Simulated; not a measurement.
A run of the program:

Contents of input.yaml:

```yaml
crystal:
  lattice:
    - [0.0, 2.7218511865, 2.7218511865]
    - [2.7218511865, 0.0, 2.7218511865]
    - [2.7218511865, 2.7218511865, 0.0]
  atoms:
    - { symbol: Si, position: [0.5, 0.5, 0.5] }
    - { symbol: Si, position: [0.75, 0.75, 0.75] }
hamiltonian:
  xc: { exchange: pbe, correlation: pbe, exx: { coeff: 0.3, omega: 0.2 } }
  pseudopotentials: { kind: paw }
kpoints:
  mp_grid: { grid: [4, 4, 4] }
scf:
  occupations: { method: fermi_dirac, width: 0.05 }
output:
  forces: true
  stress: true
  eigenvalues: true
```

Potentials or basis: built-in PAW.

Run with:

```console
$ dft run input.yaml --threads 2 --pin off --max-ram 5632MiB --backend cpu --events-out ev --progress --plain --runs-dir out
```

Hardware: 2 threads of Intel(R) Xeon(R) Platinum 8488C (Sapphire Rapids) (shared host).

Task: Estimate the wall time of this run.

Result: It took 2.6 s on 2 threads of Intel(R) Xeon(R) Platinum 8488C (Sapphire Rapids), with other jobs on the host, peak memory 0.57 GiB. Counts: scf iterations 11, plane waves 749, k points 8, bands 8.
